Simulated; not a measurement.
# AgBiSe2: a single-point run

The task is a single-point run on AgBiSe2. The structure is shown as the input types it.

Program: an electronic-structure code. Level of theory: density functional or hybrid calculation with the settings of its input, plane waves (as first typed). These are calculated values, not measurements.

4 further runs of the same task are left out: 1 for a known fault of the program, 3 that didn't finish.

## (1) The starting structure

It takes space group R-3m (No. 166, trigonal). Conventional cell: a = 4.174 Å, b = 4.174 Å, c = 19.777 Å, α = 90.00°, β = 90.00°, γ = 120.00°. Ag (site symmetry -3m) is surrounded by 6 Se at 2.88 Å. Bi (site symmetry -3m) is surrounded by 6 Se at 2.96 Å. Around Se (site symmetry 3m) lie 3 Ag at 2.88 Å and 3 Bi at 2.96 Å.

As a file:

```xyz
4
Lattice="2.0868 1.2048 6.5924 -2.0868 1.2048 6.5924 0.0000 -2.4097 6.5924" Properties=species:S:1:pos:R:3 pbc="T T T"
Ag    0.0000    0.0000    0.0000
Bi    0.0000    0.0000    9.8886
Se    0.0000    0.0000   14.7575
Se    0.0000    0.0000    5.0197
```

## (2) Running it

File input.yaml:

```yaml
crystal:
  lattice:
    - [2.0868452045, 1.2048406405, 6.5923958074]
    - [-2.0868452045, 1.2048406405, 6.5923958074]
    - [0.0, -2.4096812811, 6.5923958074]
  atoms:
    - { symbol: Ag, position: [0.0, 0.0, 0.0] }
    - { symbol: Bi, position: [0.5, 0.5, 0.5] }
    - { symbol: Se, position: [0.7461861626, 0.7461861626, 0.7461861626] }
    - { symbol: Se, position: [0.2538138374, 0.2538138374, 0.2538138374] }
kpoints:
  mp_grid: { grid: [6, 6, 6] }
hamiltonian:
  xc: pbe
scf:
  occupations: { method: fixed }
  n_extra_bands: 5
  max_iter: 58
output:
  forces: true
  stress: true
  eigenvalues: true
basis:
  ecutwfc: 80
```

Started as:

```sh
> dft run input.yaml --threads 4 --pin off --max-ram 3686MiB --backend cpu --events-out ev --progress --plain --runs-dir out
```

**Question.** How will this run end, and is anything wrong with its input?

The program finished normally, with warnings (band overlap at count, cutoff below recommended, metallic iterate). It gives a pressure of 170 GPa and a largest force of 10.4 eV/Å, which is large; a structure far from rest gives such values too, whatever the setting.

The suspect setting: basis.ecutwfc is 80. The basis cutoff is far too low: the plane waves can't represent the orbitals near the cores. The potentials' recommended cutoff is 420 eV.

Run again and compare: delete basis.ecutwfc (the default then holds).

Time and hardware: of two timed runs behind this (inputs of 4 atoms), the shorter took 0.69 s of wall time and the longer 2.4 s, on 4 threads (processor not recorded). Of these: PBE single point, 2.4 s. The program was a development build.
